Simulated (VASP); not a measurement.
Here is a VASP 6.6.1 calculation.

Contents of POSCAR:

```
AlP
1.0
    0.0000000000      2.7255000000      2.7255000000
    2.7255000000      0.0000000000      2.7255000000
    2.7255000000      2.7255000000      0.0000000000
P Al
1 1
Direct
    0.7500000000      0.7500000000      0.7500000000
    0.0000000000      0.0000000000      0.0000000000
```

The input INCAR.step1:

```
ALGO = Normal
EDIFF = 1E-8
ENCUT = 520
GGA = PE
ISIF = 2
ISMEAR = 0
KPAR = 4
LASPH = T
LCHARG = F
LEPSILON = T
LREAL = F
LWAVE = F
NELM = 60
PREC = Accurate
SIGMA = 0.02
```

Contents of KPOINTS.step1:

```
Automatic mesh
0
G
  8 8 8
  0 0 0
```

File INCAR.step2:

```
ALGO = Normal
EDIFF = 1E-5
ENCUT = 520
GGA = PE
ISIF = 2
ISMEAR = 0
KPAR = 4
LASPH = T
LCHARG = F
LREAL = F
LWAVE = T
NELM = 60
PREC = Accurate
SIGMA = 0.02
```

File KPOINTS.step2:

```
k-points
0
Gamma
  6 6 6
```

INCAR.step3

```
AEXX = 0.1204
ALGO = Normal
EDIFF = 1E-6
ENCUT = 520
HFRCUT = -1
ISIF = 2
ISMEAR = 0
ISTART = 1
KPAR = 4
LASPH = T
LCHARG = F
LHFCALC = T
LMIXTAU = T
LREAL = F
LWAVE = F
METAGGA = R2SCAN
NELM = 60
PREC = Accurate
PRECFOCK = Fast
SIGMA = 0.02
```

Contents of KPOINTS.step3:

```
k-points
0
Gamma
  6 6 6
```

Contents of KPOINTS_OPT:

```
path GXWKGLUWLK,UX
8
line-mode
reciprocal
 0.0000000000  0.0000000000  0.0000000000  G
 0.5000000000  0.0000000000  0.5000000000  X

 0.5000000000  0.0000000000  0.5000000000  X
 0.5000000000  0.2500000000  0.7500000000  W

 0.5000000000  0.2500000000  0.7500000000  W
 0.3750000000  0.3750000000  0.7500000000  K

 0.3750000000  0.3750000000  0.7500000000  K
 0.0000000000  0.0000000000  0.0000000000  G

 0.0000000000  0.0000000000  0.0000000000  G
 0.5000000000  0.5000000000  0.5000000000  L

 0.5000000000  0.5000000000  0.5000000000  L
 0.6250000000  0.2500000000  0.6250000000  U

 0.6250000000  0.2500000000  0.6250000000  U
 0.5000000000  0.2500000000  0.7500000000  W

 0.5000000000  0.2500000000  0.7500000000  W
 0.5000000000  0.5000000000  0.5000000000  L

 0.5000000000  0.5000000000  0.5000000000  L
 0.3750000000  0.3750000000  0.7500000000  K

 0.6250000000  0.2500000000  0.6250000000  U
 0.5000000000  0.0000000000  0.5000000000  X
```

Potentials or basis: VASP PAW PBE potentials, release 64 (P, Al).

The run is started by

```bash
$ cat potpaw_PBE.64/P/POTCAR potpaw_PBE.64/Al/POTCAR > POTCAR
$ cp INCAR.step1 INCAR
$ cp KPOINTS.step1 KPOINTS
$ mpirun -np 4 vasp_std > vasp.out
$ cp INCAR.step2 INCAR
$ cp KPOINTS.step2 KPOINTS
$ mpirun -np 4 vasp_std > vasp.out
$ cp INCAR.step3 INCAR
$ cp KPOINTS.step3 KPOINTS
$ mpirun -np 4 vasp_std > vasp.out
```

Task: Estimate the pressure.

Result: 0.6 GPa.

Task: Predict the band gap along the path.

Result: 2.49 eV, indirect (least direct gap 4.67 eV).

Levels at the corners of the path, in eV from the valence-band top:
```
point  band 1  band 2  band 3  band 4  band 5  band 6  band 7  band 8
    Γ  -12.58    0.00    0.00    0.00    4.67    5.68    5.68    5.68
    X  -10.01   -5.74   -2.30   -2.30    2.49    3.46   12.88   12.88
    X  -10.01   -5.74   -2.30   -2.30    2.49    3.46   12.88   12.88
    W   -9.96   -5.29   -3.45   -3.03    5.38    7.30    7.32    7.72
    W   -9.96   -5.29   -3.45   -3.03    5.38    7.30    7.32    7.72
    K  -10.05   -5.42   -3.71   -1.89    3.41    6.29    9.92   10.25
    K  -10.05   -5.42   -3.71   -1.89    3.41    6.29    9.92   10.25
    Γ  -12.58    0.00    0.00    0.00    4.67    5.68    5.68    5.68
    Γ  -12.58    0.00    0.00    0.00    4.67    5.68    5.68    5.68
    L  -10.74   -5.99   -0.84   -0.84    3.97    5.93    5.93    9.67
    L  -10.74   -5.99   -0.84   -0.84    3.97    5.93    5.93    9.67
    U  -10.05   -5.42   -3.71   -1.89    3.41    6.29    9.92   10.25
    U  -10.05   -5.42   -3.71   -1.89    3.41    6.29    9.92   10.25
    W   -9.96   -5.29   -3.45   -3.03    5.38    7.30    7.32    7.72
    W   -9.96   -5.29   -3.45   -3.03    5.38    7.30    7.32    7.72
    L  -10.74   -5.99   -0.84   -0.84    3.97    5.93    5.93    9.67
    L  -10.74   -5.99   -0.84   -0.84    3.97    5.93    5.93    9.67
    K  -10.05   -5.42   -3.71   -1.89    3.41    6.29    9.92   10.25
    U  -10.05   -5.42   -3.71   -1.89    3.41    6.29    9.92   10.25
    X  -10.01   -5.74   -2.30   -2.30    2.49    3.46   12.88   12.91
```

Caveat: the PAW data sets were made with another functional, which shifts forces and pressure a little.

**What was measured.**

A printed reference work, data compilation reports, for a bulk crystal of AlP at 4.2 K: band gap 2.505 eV (indirect).

Measured gap of AlP: 2.505 eV (indirect; 4.2 K; a printed reference work, data compilation). This calculation gives 2.49 eV (-0.02 eV). The value is that of r2SCAN-EpsX, without temperature or zero-point motion.

Timing: the r2SCAN-EpsX band structure behind this (2 atoms in its input) took 5 min of wall time on 4 MPI ranks of Intel Xeon Platinum 8259CL (Skylake/Cascade Lake). The host was shared with other jobs.
